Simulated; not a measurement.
**CrTe2 (P-3m1): equation of state**

The task here is to estimate one member of a computed series from the others.

Program: an electronic-structure code. Level of theory: DFT PBE, scalar-relativistic, plane waves, PAW. These are calculated values, not measurements.

The runs add the D3(BJ) dispersion term to the functional named.

## Starting point

The structure is trigonal, space group P-3m1 (No. 164). The conventional cell has a = 3.747 Å, b = 3.747 Å, c = 5.941 Å, α = 90.00°, β = 90.00°, γ = 120.00°. Cr (site symmetry -3m) is surrounded by 6 Te at 2.66 Å. Te (site symmetry 3m) is surrounded by 3 Cr at 2.66 Å.

Structure file:

```xyz
3
Lattice="3.7467 0.0000 0.0000 -1.8734 3.2448 0.0000 0.0000 0.0000 5.9410" Properties=species:S:1:pos:R:3 pbc="T T T"
Cr    0.0000    0.0000    2.9705
Te    0.0000    2.1632    1.4150
Te    1.8734    1.0816    4.5260
```

An earlier run at PBE left this cell at 24.076 Å³/atom and 0.01 GPa (10×10×6 mesh).

Volume factors to run: 0.980, 1.020, 0.960, 1.040.

Set-up of the first run:

File input.yaml:

```yaml
crystal:
  lattice:
    - [3.7216003964, 0.0, 0.0]
    - [-1.8608001982, 3.223000486, 0.0]
    - [0.0, 0.0, 5.9011039095]
  atoms:
    - { symbol: Cr, position: [0.0, 0.0, 0.5], spin: 2.85 }
    - { symbol: Te, position: [0.3333333333, 0.6666666667, 0.2381744508] }
    - { symbol: Te, position: [0.6666666667, 0.3333333333, 0.7618255492] }
basis:
  ecutwfc: 420
  ecutrho_ratio: 4
kpoints:
  mp_grid: { grid: [10, 10, 6] }
hamiltonian:
  xc: pbe
  dispersion: d3bj
scf:
  occupations: { method: gaussian, width: 0.05 }
output:
  forces: true
  stress: true
  eigenvalues: true
  populations: true
magnetization:
  spin_polarized: true
relax:
  f_tol: 0.01
  max_steps: 40
  cell: { stress_tol: 0.1, fix: [volume] }
```

Command:

```bash
$ dft run input.yaml --threads 2 --pin off --max-ram 5120MiB --backend cpu --events-out ev --progress --plain --runs-dir out
```

Among the steps run: Volume × 0.980; Scaling the volume by 1.020; Scaling the volume by 0.960; Volume × 1.040.

One table of the session follows, with a row left open; its other results are not shown here.

It belongs to the step «The fit». 

```
volume (Å³/atom)  energy (meV/atom)  pressure (GPa)  moment of atom 1 (μB)
          23.113               6.30            2.17                   2.53
          23.594               1.49            1.01                   2.56
          24.076               0.00            0.01                   2.59
          24.557                  ?               ?                      ?
          25.039               5.15           -1.64                   2.64
```

Q: Estimate the row for volume (Å³/atom) = 24.557 from the others.

Worked estimate for «energy (meV/atom)». A straight line through the neighbours (24.076, 0.00) and (25.039, 5.15) gives 0.00 + (5.15 − 0.00) × (24.557 − 24.076) / (25.039 − 24.076) = 2.57; a parabola fitted to 3 rows on both sides gives 1.22.

**Answer.** energy (meV/atom): 1.35; pressure (GPa): -0.89; moment of atom 1 (μB): 2.62. In «energy (meV/atom)» the line misses by +1.22 and the parabola by -0.13.

Limits of these values: Warnings in the runs' records: stability check not made.

Timing: 5 of the runs behind this (inputs of 3 atoms) took 37 to 44 s of wall time each (median 40 s), on 2 threads of Arm Neoverse V2. The hosts were shared with other jobs. The program was a development build.
